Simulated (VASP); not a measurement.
Crystal: Zr.

```xyz
1
Lattice="-1.8100 1.8100 1.8100 1.8100 -1.8100 1.8100 1.8100 1.8100 -1.8100" Properties=species:S:1:pos:R:3 pbc="T T T"
Zr    0.0000    0.0000    0.0000
```

This isn't the form of Zr at room conditions, which is hcp.

- Program: VASP 6.6.1
- Task: relaxation of cell and atoms
- Functional: revPBE
- Potentials or basis: VASP PAW PBE potentials, release 64 (Zr_sv)
- Cutoff: 600 eV
- k mesh: 10 × 10 × 10
- Occupations: fermi-dirac, width 0.05 eV
- Spin: no spin polarisation

At the start: pressure -1.5 GPa; volume 23.72 Å³/atom.

Task: Where does the relaxation end?

Result: Over 4 steps the energy falls by 36.1 meV/atom and the volume is 23.22 Å³/atom (-2.1 %); space group Im-3m (No. 229, to 0.05 Å).

The path:
| step | energy change (eV) | largest force (eV/Å) | pressure (GPa) | volume (Å³) |
| --- | --- | --- | --- | --- |
| 1 | 0.0000 | 0.0000 | -1.53 | 23.72 |
| 2 | -0.0355 | 0.0000 | 0.87 | 22.95 |
| 3 | -0.0355 | 0.0000 | 0.82 | 22.97 |
| 4 | -0.0361 | 0.0000 | -0.09 | 23.22 |

Final structure:
```yaml
crystal:
  lattice:
    - [-1.79725, 1.79725, 1.79725]
    - [1.79725, -1.79725, 1.79725]
    - [1.79725, 1.79725, -1.79725]
  atoms:
    - { symbol: Zr, position: [0.00000, 0.00000, 0.00000] }
```

Caveat: the PAW data sets were made with another functional, which shifts forces and pressure a little.

Timing: the revPBE cell relaxation behind this took 60 s of wall time on one MPI rank of Intel Xeon Platinum 8488C (Sapphire Rapids). The command was `mpirun -np 1 vasp_std > vasp.out`. The host was shared with other jobs, which can slow a run.
